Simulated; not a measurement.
# CaP2Pd2: structure and electronic properties

This session takes CaP2Pd2 and sets out to find the equilibrium cell, compute bands, density of states and charges and compare with the cell as listed.

Computed with an electronic-structure code (DFT PBE, scalar-relativistic, plane waves, PAW, unless a step's input says otherwise).

2 further runs of the same task are left out: 2 that didn't finish.

### Step 1. Starting point

Symmetry: I4/mmm, No. 139, tetragonal system. The conventional cell has a = 4.155 Å, b = 4.155 Å, c = 9.671 Å, α = 90.00°, β = 90.00°, γ = 90.00°. Ca (site symmetry 4/mmm) is surrounded by 8 P at 3.13 Å and 8 Pd at 3.19 Å. P (site symmetry 4mm) is surrounded by 1 P at 2.16 Å and 4 Pd at 2.47 Å and 4 Ca at 3.13 Å. Pd (site symmetry -4m2) is surrounded by 4 P at 2.47 Å.

Coordinates:

```
Ca P Pd
1.0
    -2.07773    2.07773    4.83534
     2.07773   -2.07773    4.83534
     2.07773    2.07773   -4.83534
Ca P Pd
1 2 2
Cartesian
  0.0000 0.0000 0.0000
  0.0000 0.0000 5.9175
  0.0000 0.0000 3.7532
  0.0000 2.0777 2.4177
  2.0777 0.0000 2.4177
```

Source of the structure: the Materials Project (structure only).

### Step 2. A first look at the start

Input file input.yaml:

```yaml
crystal:
  lattice:
    - [-2.0777256697, 2.0777256697, 4.8353414836]
    - [2.0777256697, -2.0777256697, 4.8353414836]
    - [2.0777256697, 2.0777256697, -4.8353414836]
  atoms:
    - { symbol: Ca, position: [0.0, 0.0, 0.0] }
    - { symbol: P, position: [0.61189868, 0.61189868, 0.0] }
    - { symbol: P, position: [0.38810132, 0.38810132, 0.0] }
    - { symbol: Pd, position: [0.75, 0.25, 0.5] }
    - { symbol: Pd, position: [0.25, 0.75, 0.5] }
basis:
  ecutwfc: 420
kpoints:
  mp_grid: { grid: [6, 6, 6] }
hamiltonian:
  xc: pbe
scf:
  occupations: { method: gaussian, width: 0.1 }
output:
  forces: true
  stress: true
  eigenvalues: true
```

Run with:

```console
$ dft run input.yaml --threads 1 --pin off --max-ram 2560MiB --backend cpu --events-out ev --progress --plain --runs-dir out
```

The program printed (excerpt; [...] marks lines left out):

```text
Warning: RAYON_NUM_THREADS=1 ignored (pool sized by the plan → 1); use --threads N
[...]
Pseudopotentials: kind: paw
Pseudopotential: Ca, paw, valence charge 10, recommended cutoff 420 eV (normal), Ca.paw
Pseudopotential: P, paw, valence charge 5, recommended cutoff 420 eV (normal), P.paw
Pseudopotential: Pd, paw, valence charge 18, recommended cutoff 420 eV (normal), Pd.paw
Functional definition: PBE
[...]
Crystal: 5 atoms, lattice volume = 83.496 Å³
Basis set: ecut = 420 eV, 1653 PW (Γ), exchange–correlation on 80×80×80 points (8 copies of the dense FFT grid, shifted against one another)
Bands: 34, of which v1, the nominal top of the filled ones, is band 28 counted from 1 (27 counted from 0)
Symmetry: 16 space group operations
[...]
SCF converged after 8 iterations
Free energy (F): -17278.218104 eV
[...]
E sigma→0 (E₀):  -17278.210557 eV
Entropy (-TS):   -0.015095 eV (-3.019 meV/atom)
Fermi energy:    13.899305 eV
[...]
--- Forces (eV/Å), atoms counted from 1 ---
  atom   1  Ca     0.00000000     0.00000000     0.00000000
  atom   2  P      0.00000000     0.00000000     0.14240701
  atom   3  P      0.00000000     0.00000000    -0.14240701
  atom   4  Pd    -0.00000000     0.00000000     0.00000000
  atom   5  Pd     0.00000000     0.00000000     0.00000000
[...]
--- Stress (GPa, compression-positive) ---
        1.720957       0.000000       0.000000
        0.000000       1.720957       0.000000
       -0.000000      -0.000000       2.117530
  P = ⅓ Tr σ = 1.8531 GPa (18.531 kbar)
--- Band table (eV; the first three rows and the last of 30) ---
[...]
```

It took 4.4 s on 1 thread of Intel Xeon Platinum 8488C (Sapphire Rapids), shared host; peak memory 0.44 GiB.

The probe gives pressure 1.9 GPa, largest force 0.14 eV/Å, gap on this mesh none (metal). By this gap the next run takes a mesh of 12×12×12.

### Step 3. The relaxation

input.yaml: that of step 2 with these lines changed.

```diff
@@ -14,3 +14,3 @@
 kpoints:
-  mp_grid: { grid: [6, 6, 6] }
+  mp_grid: { grid: [12, 12, 12] }
 hamiltonian:
@@ -23 +23,6 @@
   eigenvalues: true
+relax:
+  adjacent_minimum: "off"
+  f_tol: 0.005
+  max_steps: 80
+  cell: { stress_tol: 0.05 }
```

Run with:

```console
$ dft run input.yaml --threads 1 --pin off --max-ram 2560MiB --backend cpu --events-out ev --progress --plain --runs-dir out
```

The program printed:

```text
Warning: RAYON_NUM_THREADS=1 ignored (pool sized by the plan → 1); use --threads N
Engine: dft, x86_64-unknown-linux-gnu
[... 5 set-up lines as earlier in the session ...]
  parameter kappa = 0.804
  parameter beta = 0.06672455060314922
  exchange = pbe_x(kappa = kappa, mu = beta*pi^2/3)
  correlation = pbe_c(beta = beta)
Crystal: 5 atoms, lattice volume = 83.496 Å³
Basis set: ecut = 420 eV, 1653 PW (Γ), exchange–correlation on 80×80×80 points (8 copies of the dense FFT grid, shifted against one another)
Bands: 34, of which v1, the nominal top of the filled ones, is band 28 counted from 1 (27 counted from 0)
[... 1 set-up line as earlier in the session ...]
Space group: I4/mmm (ITA 139), of the structure as read, at distance tolerance 4.4e-5 Å
k-points: 163 of 1728
Non-local potential: Ca, projectors of the file, l = 0: 3, l = 1: 2, l = 2: 2
Non-local potential: P, projectors of the file, l = 0: 2, l = 1: 2, l = 2: 2
Non-local potential: Pd, projectors of the file, l = 0: 2, l = 1: 2, l = 2: 2, l = 3: 1
PAW form: soft (Blöchl's): semilocal exchange-correlation on the pseudo side does not see the compensation charge
PAW one-centre angular grid: Ca, 110 points (default); XC on 64 Gauss nodes
PAW one-centre angular grid: P, 110 points (default); XC on 64 Gauss nodes
PAW one-centre angular grid: Pd, 590 points (default); XC on 64 Gauss nodes
Initial density: superposition of atomic densities (neutral atoms: chi_scale 0, normalization atom), corrected by the library's trained network
Initial wavefunctions: pseudopotential atomic-orbital guess
Functional: x = pbe(κ = 0.804, μ = 0.2195149727645171), c = pbe(β = 0.06672455060314922)
SCF iter   1: F=—  HF=-17278.223713 eV  |F-HF|=—  |Δ(HF+E_count)|=         —  Δρ=1.60e-3  dr2=8.28e-4  ethr=1.77e-3  ⟨swp⟩=7.9  Hψ=26620  notcnv=0  defer=3
preconditioner: auto → Kerker (q_TF=auto, 2.553 Å⁻¹)  [metal: Δε(μ)=0.003 eV  Ē_g=10.262 eV  σ=0.100 eV  W_gap=0.02  n_scr=30 (ndim 8)  ℏωp=25.1 eV  f_vac=0.000  D(μ)=1.88/eV (n_scr^D=10)]
SCF iter   2: F=—  HF=-17278.224407 eV  |F-HF|=—  |Δ(HF+E_count)|=   6.94e-4  Δρ=9.15e-4  dr2=6.10e-4  ethr=1.48e-6  ⟨swp⟩=3.2  Hψ=12902  notcnv=0  defer=8
SCF iter   3: F=—  HF=-17278.224587 eV  |F-HF|=—  |Δ(HF+E_count)|=   1.80e-4  Δρ=4.33e-4  dr2=1.03e-4  ethr=1.09e-6  ⟨swp⟩=2.0  Hψ=7069  notcnv=0  defer=8
SCF iter   4: F=—  HF=-17278.224625 eV  |F-HF|=—  |Δ(HF+E_count)|=   3.81e-5  Δρ=1.82e-4  dr2=4.20e-5  ethr=1.84e-7  ⟨swp⟩=2.0  Hψ=9065  notcnv=0  defer=8
SCF iter   5: F=—  HF=-17278.224626 eV  |F-HF|=—  |Δ(HF+E_count)|=   1.12e-6  Δρ=4.18e-5  dr2=4.06e-6  ethr=7.50e-8  ⟨swp⟩=2.0  Hψ=6801  notcnv=0  defer=8
SCF iter   6: F=—  HF=-17278.224626 eV  |F-HF|=—  |Δ(HF+E_count)|=   1.34e-7  Δρ=2.11e-5  dr2=9.08e-7  ethr=7.24e-9  ⟨swp⟩=2.1  Hψ=7682  notcnv=0  defer=8
SCF iter   7: F=—  HF=-17278.224626 eV  |F-HF|=—  |Δ(HF+E_count)|=   9.60e-8  Δρ=9.71e-6  dr2=1.87e-7  ethr=1.62e-9  ⟨swp⟩=1.8  Hψ=5839  notcnv=0  defer=8
SCF iter   8: F=-17278.224626 eV  HF=-17278.224626 eV  |F-HF|=3.27e-8  |Δ(HF+E_count)|=   2.87e-8  Δρ=4.36e-6  dr2=3.77e-8  ethr=1.79e-10  ⟨swp⟩=8.7  Hψ=23107  notcnv=0
SCF 1 converged in 8 iterations: F = -17278.224626 eV  dr2 = 3.77e-8
relax step   1: F+E_penalty+E_count = -17278.22462584 eV  Δ(F+E_penalty+E_count) = +0.000e0 eV  max|allowed force component| = 1.437e-1 eV/Å  Δτ_max = 0.0000 Å  P = +1.888 GPa  Ω = 83.496 Å³  (8 SCF iters, dr2 threshold 1.00e-7 eV, accepted)
Crystal: 5 atoms, lattice volume = 84.858 Å³
Initial density: handed on by an earlier stage of this run
Initial wavefunctions: those handed on with the density
iter 1 solved again at ethr=5.03e-5 eV; its pass at ethr=3.10e-3 eV (dr2=2.82e-2 eV) is discarded
SCF iter   1: F=—  HF=-17278.238677 eV  |F-HF|=—  |Δ(HF+E_count)|=         —  Δρ=3.71e-3  dr2=2.90e-2  ethr=5.03e-5  ⟨swp⟩=1.8  Hψ=27219  notcnv=0
preconditioner: auto → Kerker (q_TF=auto, 2.546 Å⁻¹)  [metal: Δε(μ)=0.011 eV  Ē_g=10.221 eV  σ=0.100 eV  W_gap=0.06  n_scr=30 (ndim 8)  ℏωp=24.8 eV  f_vac=0.000  D(μ)=1.72/eV (n_scr^D=10)]
SCF iter   2: F=—  HF=-17278.233938 eV  |F-HF|=—  |Δ(HF+E_count)|=   4.74e-3  Δρ=1.47e-3  dr2=3.12e-3  ethr=5.03e-5  ⟨swp⟩=2.0  Hψ=7459  notcnv=0
SCF iter   3: F=—  HF=-17278.233319 eV  |F-HF|=—  |Δ(HF+E_count)|=   6.18e-4  Δρ=7.30e-4  dr2=1.33e-3  ethr=5.57e-6  ⟨swp⟩=1.9  Hψ=7179  notcnv=0
SCF iter   4: F=—  HF=-17278.232928 eV  |F-HF|=—  |Δ(HF+E_count)|=   3.91e-4  Δρ=2.06e-4  dr2=5.82e-5  ethr=2.37e-6  ⟨swp⟩=2.0  Hψ=7953  notcnv=0
SCF iter   5: F=—  HF=-17278.232913 eV  |F-HF|=—  |Δ(HF+E_count)|=   1.48e-5  Δρ=5.79e-5  dr2=3.89e-6  ethr=1.04e-7  ⟨swp⟩=2.0  Hψ=7822  notcnv=0
SCF iter   6: F=-17278.232913 eV  HF=-17278.232913 eV  |F-HF|=4.34e-8  |Δ(HF+E_count)|=   1.61e-7  Δρ=1.23e-5  dr2=1.59e-7  ethr=8.93e-10  ⟨swp⟩=8.6  Hψ=25883  notcnv=0
SCF 2 converged in 6 iterations: F = -17278.232913 eV  dr2 = 1.59e-7
relax step   2: F+E_penalty+E_count = -17278.23291323 eV  Δ(F+E_penalty+E_count) = -8.287e-3 eV  max|allowed force component| = 1.225e-1 eV/Å  Δτ_max = 0.0048 Å  P = +0.040 GPa  Ω = 84.858 Å³  energy of the carried Pulay correction = -3.287e-4 eV  (6 SCF iters, dr2 threshold 5.00e-7 eV, accepted)
Crystal: 5 atoms, lattice volume = 84.914 Å³
iter 1 solved again at ethr=1.16e-7 eV; its pass at ethr=3.10e-3 eV (dr2=6.50e-5 eV) is discarded
SCF iter   1: F=—  HF=-17278.233544 eV  |F-HF|=—  |Δ(HF+E_count)|=         —  Δρ=2.61e-4  dr2=8.48e-5  ethr=1.16e-7  ⟨swp⟩=3.0  Hψ=27702  notcnv=0
preconditioner: auto → Kerker (q_TF=auto, 2.545 Å⁻¹)  [metal: Δε(μ)=0.018 eV  Ē_g=10.181 eV  σ=0.100 eV  W_gap=0.10  n_scr=30 (ndim 8)  ℏωp=24.8 eV  f_vac=0.000  D(μ)=1.78/eV (n_scr^D=10)]
SCF iter   2: F=—  HF=-17278.233529 eV  |F-HF|=—  |Δ(HF+E_count)|=   1.53e-5  Δρ=1.54e-4  dr2=3.09e-5  ethr=1.16e-7  ⟨swp⟩=1.3  Hψ=5727  notcnv=0
iter 3 did not close the SCF: its close was put off for the readings that it lacked (scf_convergence_deferred on its scf_iter line)
SCF iter   3: F=-17278.233519 eV  HF=-17278.233519 eV  |F-HF|=2.87e-7  |Δ(HF+E_count)|=   9.32e-6  Δρ=1.56e-5  dr2=4.21e-7  ethr=5.51e-8  ⟨swp⟩=2.0  Hψ=8140  notcnv=0
iter 4 did not close the SCF: its close was put off for the readings that it lacked (scf_convergence_deferred on its scf_iter line)
SCF iter   4: F=-17278.233519 eV  HF=-17278.233519 eV  |F-HF|=2.02e-8  |Δ(HF+E_count)|=   6.96e-8  Δρ=6.29e-6  dr2=3.54e-8  ethr=7.52e-10  ⟨swp⟩=2.0  Hψ=7795  notcnv=0
iter 5 did not close the SCF: its close was put off for the readings that it lacked (scf_convergence_deferred on its scf_iter line)
SCF iter   5: F=-17278.233519 eV  HF=-17278.233519 eV  |F-HF|=6.86e-9  |Δ(HF+E_count)|=   8.81e-9  Δρ=2.39e-6  dr2=8.40e-9  ethr=6.33e-11  ⟨swp⟩=2.1  Hψ=9792  notcnv=0
SCF iter   6: F=-17278.233519 eV  HF=-17278.233519 eV  |F-HF|=2.66e-10  |Δ(HF+E_count)|=   1.61e-9  Δρ=5.46e-7  dr2=4.65e-10  ethr=1.50e-11  ⟨swp⟩=4.0  Hψ=18755  notcnv=0
SCF 3 converged in 6 iterations: F = -17278.233519 eV  dr2 = 4.65e-10
relax step   3: F+E_penalty+E_count = -17278.23351916 eV  Δ(F+E_penalty+E_count) = -6.059e-4 eV  max|allowed force component| = 4.610e-2 eV/Å  Δτ_max = 0.0029 Å  P = -0.022 GPa  Ω = 84.914 Å³  energy of the carried Pulay correction = -3.422e-4 eV  (6 SCF iters, dr2 threshold 5.00e-7 eV, accepted)
Crystal: 5 atoms, lattice volume = 84.915 Å³
iter 1 solved again at ethr=2.50e-8 eV; its pass at ethr=3.10e-3 eV (dr2=1.40e-5 eV) is discarded
SCF iter   1: F=—  HF=-17278.233624 eV  |F-HF|=—  |Δ(HF+E_count)|=         —  Δρ=1.54e-4  dr2=1.81e-5  ethr=2.50e-8  ⟨swp⟩=3.1  Hψ=26018  notcnv=0
preconditioner: auto → Kerker (q_TF=auto, 2.545 Å⁻¹)  [metal: Δε(μ)=0.013 eV  Ē_g=10.182 eV  σ=0.100 eV  W_gap=0.07  n_scr=30 (ndim 8)  ℏωp=24.8 eV  f_vac=0.000  D(μ)=1.78/eV (n_scr^D=10)]
SCF iter   2: F=—  HF=-17278.233621 eV  |F-HF|=—  |Δ(HF+E_count)|=   3.60e-6  Δρ=8.14e-5  dr2=5.36e-6  ethr=2.50e-8  ⟨swp⟩=2.2  Hψ=7926  notcnv=0
SCF iter   3: F=—  HF=-17278.233619 eV  |F-HF|=—  |Δ(HF+E_count)|=   1.62e-6  Δρ=1.41e-5  dr2=1.90e-7  ethr=9.57e-9  ⟨swp⟩=2.0  Hψ=8092  notcnv=0
iter 4 did not close the SCF: its close was put off for the readings that it lacked (scf_convergence_deferred on its scf_iter line)
SCF iter   4: F=-17278.233619 eV  HF=-17278.233619 eV  |F-HF|=1.92e-9  |Δ(HF+E_count)|=   4.75e-8  Δρ=3.86e-6  dr2=1.24e-8  ethr=3.40e-10  ⟨swp⟩=2.0  Hψ=8157  notcnv=0
iter 5 did not close the SCF: its close was put off for the readings that it lacked (scf_convergence_deferred on its scf_iter line)
SCF iter   5: F=-17278.233619 eV  HF=-17278.233619 eV  |F-HF|=2.44e-10  |Δ(HF+E_count)|=  9.24e-10  Δρ=8.63e-7  dr2=1.09e-9  ethr=2.21e-11  ⟨swp⟩=2.0  Hψ=8096  notcnv=0
SCF iter   6: F=-17278.233619 eV  HF=-17278.233619 eV  |F-HF|=3.27e-11  |Δ(HF+E_count)|=  1.42e-10  Δρ=2.28e-7  dr2=9.88e-11  ethr=1.95e-12  ⟨swp⟩=2.8  Hψ=17314  notcnv=0
SCF 4 converged in 6 iterations: F = -17278.233619 eV  dr2 = 9.88e-11
relax step   4: F+E_penalty+E_count = -17278.23361908 eV  Δ(F+E_penalty+E_count) = -9.993e-5 eV  max|allowed force component| = 3.079e-3 eV/Å  Δτ_max = 0.0020 Å  P = -0.007 GPa  Ω = 84.915 Å³  energy of the carried Pulay correction = -3.424e-4 eV  (6 SCF iters, dr2 threshold 1.33e-7 eV, accepted)
Initial wavefunctions: pseudopotential atomic-orbital guess (no wavefunctions were taken with the density)
iter 1 solved again at ethr=1.03e-6 eV; its pass at ethr=3.10e-3 eV (dr2=5.75e-4 eV) is discarded
SCF iter   1: F=—  HF=-17278.233897 eV  |F-HF|=—  |Δ(HF+E_count)|=         —  Δρ=1.01e-4  dr2=2.80e-7  ethr=1.03e-6  ⟨swp⟩=3.2  Hψ=39828  notcnv=0
eigensolver tolerance schedule: the retry pair's looser diagonalisation over-reported the residual by 2056.73 of it (diagonalisation noise at 2.14 of the residual, at the tolerance the schedule requests for it); recorded, not acted on — ethr = c·dr2/N_el stays at c = 1.0e-1
preconditioner: auto → Kerker (q_TF=auto, 2.545 Å⁻¹)  [metal: Δε(μ)=0.014 eV  Ē_g=10.182 eV  σ=0.100 eV  W_gap=0.08  n_scr=30 (ndim 8)  ℏωp=24.8 eV  f_vac=0.000  D(μ)=1.78/eV (n_scr^D=10)]
SCF iter   2: F=—  HF=-17278.233933 eV  |F-HF|=—  |Δ(HF+E_count)|=   3.55e-5  Δρ=5.13e-5  dr2=7.25e-8  ethr=4.99e-10  ⟨swp⟩=3.0  Hψ=11505  notcnv=0
SCF iter   3: F=—  HF=-17278.233944 eV  |F-HF|=—  |Δ(HF+E_count)|=   1.18e-5  Δρ=4.31e-6  dr2=9.10e-10  ethr=1.29e-10  ⟨swp⟩=2.3  Hψ=8956  notcnv=0
SCF iter   4: F=—  HF=-17278.233945 eV  |F-HF|=—  |Δ(HF+E_count)|=   7.37e-8  Δρ=3.52e-7  dr2=6.17e-11  ethr=1.63e-12  ⟨swp⟩=2.1  Hψ=9885  notcnv=0
iter 5 did not close the SCF: its close was put off for the readings that it lacked (scf_convergence_deferred on its scf_iter line)
SCF iter   5: F=-17278.233945 eV  HF=-17278.233945 eV  |F-HF|=1.09e-11  |Δ(HF+E_count)|=  2.18e-11  Δρ=5.56e-8  dr2=4.60e-12  ethr=1.00e-12  ⟨swp⟩=1.1  Hψ=5563  notcnv=0
iter 6 did not close the SCF: its close was put off for the readings that it lacked (scf_convergence_deferred on its scf_iter line)
SCF iter   6: F=-17278.233945 eV  HF=-17278.233945 eV  |F-HF|=3.64e-12  |Δ(HF+E_count)|=  3.64e-12  Δρ=2.66e-8  dr2=1.43e-12  ethr=1.00e-12  ⟨swp⟩=1.2  Hψ=5573  notcnv=0
iter 7 did not close the SCF: its close was put off for the readings that it lacked (scf_convergence_deferred on its scf_iter line)
SCF iter   7: F=-17278.233945 eV  HF=-17278.233945 eV  |F-HF|=0.00e0  |Δ(HF+E_count)|=  3.64e-12  Δρ=7.53e-9  dr2=5.56e-14  ethr=1.00e-12  ⟨swp⟩=1.1  Hψ=5569  notcnv=0
iter 8 did not close the SCF: its close was put off for the readings that it lacked (scf_convergence_deferred on its scf_iter line)
SCF iter   8: F=-17278.233945 eV  HF=-17278.233945 eV  |F-HF|=3.64e-12  |Δ(HF+E_count)|=  7.28e-12  Δρ=2.12e-9  dr2=4.17e-15  ethr=1.00e-12  ⟨swp⟩=1.2  Hψ=5572  notcnv=0
SCF iter   9: F=-17278.233945 eV  HF=-17278.233945 eV  |F-HF|=0.00e0  |Δ(HF+E_count)|=  7.28e-12  Δρ=6.33e-10  dr2=4.41e-16  ethr=1.00e-12  ⟨swp⟩=4.2  Hψ=18037  notcnv=0
SCF 5 converged in 9 iterations: F = -17278.233945 eV  dr2 = 4.41e-16
relax step   5: F+E_penalty+E_count = -17278.23394451 eV  Δ(F+E_penalty+E_count) = -3.254e-4 eV  max|allowed force component| = 3.152e-3 eV/Å  Δτ_max = 0.0000 Å  P = -0.009 GPa  Ω = 84.915 Å³  stress off target by 1.57e-2 GPa  SCF on the basis re-selected at this cell (its energy is not comparable with the rows above)  (9 SCF iters)
basis re-selected at this cell: Δ(F+E_penalty+E_count) = -3.254e-4 eV, ΔP = -0.002 GPa vs the last step (what re-selecting the basis moved, of the pressure what is left beyond the Pulay correction that the steps carried, after the strain that the cell walked since its last selection, with what the two solves' SCF thresholds leave and, on support functions, any second-order correction that the steps lacked; it is no measure of the basis error at this ecutwfc). This SCF's stress stands 1.57e-2 GPa from its target on what of the cell is left free (relax.cell.stress_tol is 5.00e-2 GPa) and its largest allowed force component is 3.15e-3 eV/Å (relax.f_tol is 5.00e-3 eV/Å): within both
SCF converged after 9 iterations
Free energy (F): -17278.233945 eV
Harris-Foulkes:  -17278.233945 eV  (|F-HF|=0.00e0)
Internal energy: -17278.225065 eV  (E = F + TS)
E sigma→0 (E₀):  -17278.229505 eV
Entropy (-TS):   -0.008879 eV (-1.776 meV/atom)
Fermi energy:    13.608628 eV
--- Per-component energies (eV) ---
  E_band       = -542.033800
  E_kinetic    = 1452.484707
  E_local      = -6074.366829  (includes V_loc(G=0)·N_el)
  E_nonlocal   = 563.455510
  E_hartree    = 2488.417543
  E_xc         = -601.264525
  E_vxc        = -721.105142  (∫ρ·V_xc dr)
  E_paw        = -9497.976286  (= ΣΔE_a)
  E_vpaw       = -739.337570  (= ΣTr[D̂ρ^β])
  E_aug_tail   = 0.000437  (compensation charges beyond the density's cutoff)
  E_ewald      = -5608.975624
  E_smearing   = -0.008879  (= −TS)
  E_closure    = 0.000000  (closes the sum)
  Σ components = -17278.233945   (vs F -17278.233945, Δ=0.00e0)
--- Forces (eV/Å), atoms counted from 1 ---
  atom   1  Ca     0.00000000     0.00000000    -0.00000000
  atom   2  P      0.00000000    -0.00000000     0.00315220
  atom   3  P     -0.00000000     0.00000000    -0.00315220
  atom   4  Pd    -0.00000000    -0.00000000     0.00000000
  atom   5  Pd     0.00000000     0.00000000     0.00000000
  max |Σ_I F_I| component: 6.94e-18 eV/Å
--- Stress (GPa, compression-positive) ---
       -0.004993       0.000000       0.000000
        0.000000      -0.004993       0.000000
       -0.000000       0.000000      -0.015683
  P = ⅓ Tr σ = -0.0086 GPa (-0.086 kbar)
--- Band table (eV; the first three rows and the last of 163) ---
  k-point 0: bands = ["-71.2371", "-71.2235", "-37.0262", "-37.0262", "-37.0080", "-36.9883", "-36.9334", "-36.9334", "-27.2474", "-8.2903", "-8.2879", "-8.2879", "0.2917", "3.7058", "6.4799", "8.0764", "8.0764", "8.8869", "9.7237", "10.0417", "10.0417", "10.5846", "10.8758", "11.3687", "12.2288", "12.2288", "12.3589", "13.5080", "13.5080", "14.2102", "15.7116", "17.0548", "17.3900", "18.0783"]
  k-point 1: bands = ["-71.2367", "-71.2239", "-37.0270", "-37.0194", "-37.0074", "-36.9890", "-36.9404", "-36.9328", "-27.2470", "-8.2924", "-8.2906", "-8.2897", "0.3528", "3.7156", "6.5667", "7.9503", "8.1261", "8.9753", "9.5258", "9.9606", "10.3313", "10.5499", "10.8295", "11.2654", "11.6354", "12.1404", "12.7522", "13.0559", "13.3376", "14.8529", "15.9371", "17.2368", "17.5805", "17.6953"]
  k-point 2: bands = ["-71.2354", "-71.2252", "-37.0290", "-37.0055", "-37.0009", "-36.9908", "-36.9596", "-36.9312", "-27.2462", "-8.3038", "-8.2981", "-8.2882", "0.5129", "3.7425", "6.7851", "7.7203", "8.2633", "9.1886", "9.3383", "9.6188", "10.4276", "10.7264", "10.7764", "11.0184", "11.0698", "11.8852", "12.5221", "12.9630", "13.0774", "15.9024", "16.3050", "17.3053", "17.4079", "18.4612"]
  k-point 162: bands = ["-71.2371", "-71.2235", "-37.0262", "-37.0262", "-37.0082", "-36.9882", "-36.9334", "-36.9334", "-27.2468", "-8.3015", "-8.2869", "-8.2869", "0.7845", "2.6325", "6.9846", "8.4736", "8.4736", "8.9195", "9.2742", "9.2742", "9.3763", "10.3369", "11.3767", "11.7692", "11.7692", "12.3587", "12.5479", "15.0938", "15.1198", "15.8911", "16.1864", "16.1864", "16.7574", "17.5266"]
--- Relaxed structure (4 steps of the walk, 4 accepted, 1 SCFs on fresh bases) ---
  F+E_penalty+E_count = -17278.23394451 eV   max|allowed force component| = 3.152e-3 eV/Å   (the final SCF, on the basis selected at the relaxed cell)
  cell:  # Å, volume = 84.9149 Å³
    - [-2.0918274911576087, 2.0918274911576087, 4.851458033784057]
    - [2.0918274911576087, -2.0918274911576087, 4.851458033784057]
    - [2.0918274911576087, 2.0918274911576087, -4.851458033784057]
  atoms:
    - { symbol: Ca, position: [-3.8024814131295455e-36, -7.766812435217912e-35, -2.172518909972046e-35] }
    - { symbol: P, position: [0.6129047212971281, 0.6129047212971281, 1.5749336259477152e-34] }
    - { symbol: P, position: [0.38709527870287214, 0.38709527870287214, 1.4343432500140447e-34] }
    - { symbol: Pd, position: [0.7500000000000001, 0.24999999999999994, 0.5000000000000001] }
    - { symbol: Pd, position: [0.24999999999999994, 0.7500000000000001, 0.5000000000000001] }
```

It took 1.8 min on 1 thread of Intel Xeon Platinum 8488C (Sapphire Rapids), shared host; peak memory 0.67 GiB.

Step by step:

| step | E - E(step 1) (eV/cell) | largest force component (eV/Å) | pressure (GPa) | volume (Å³) |
| --- | --- | --- | --- | --- |
| 1 | 0.0000 | 0.1437 | 1.89 | 83.50 |
| 2 | -0.0083 | 0.1225 | 0.04 | 84.86 |
| 3 | -0.0089 | 0.0461 | -0.02 | 84.91 |
| 4 | -0.0090 | 0.0031 | -0.01 | 84.91 |
| 5 | -0.0093 | 0.0032 | -0.01 | 84.91 |

Step 1 is the start. Step 5 repeats the geometry before it on a plane-wave basis chosen anew for that cell, so its energy need not be comparable with the rows above.

Lengths and angles in the start's conventional setting:

|  | before | after | change |
| --- | --- | --- | --- |
| a (Å) | 4.155 | 4.184 | +0.7 % |
| b (Å) | 4.155 | 4.184 | +0.7 % |
| c (Å) | 9.671 | 9.703 | +0.3 % |
| volume (Å³/atom) | 16.70 | 16.98 | +1.7 % |
| shortest distance (Å) | 2.164 | 2.191 | +1.2 % |
| space group (0.01 Å) | I4/mmm | I4/mmm | same |

Forces and stress were held to the start's 16 operations: a distortion of lower symmetry was not tested.

[end of part 1 of 2]
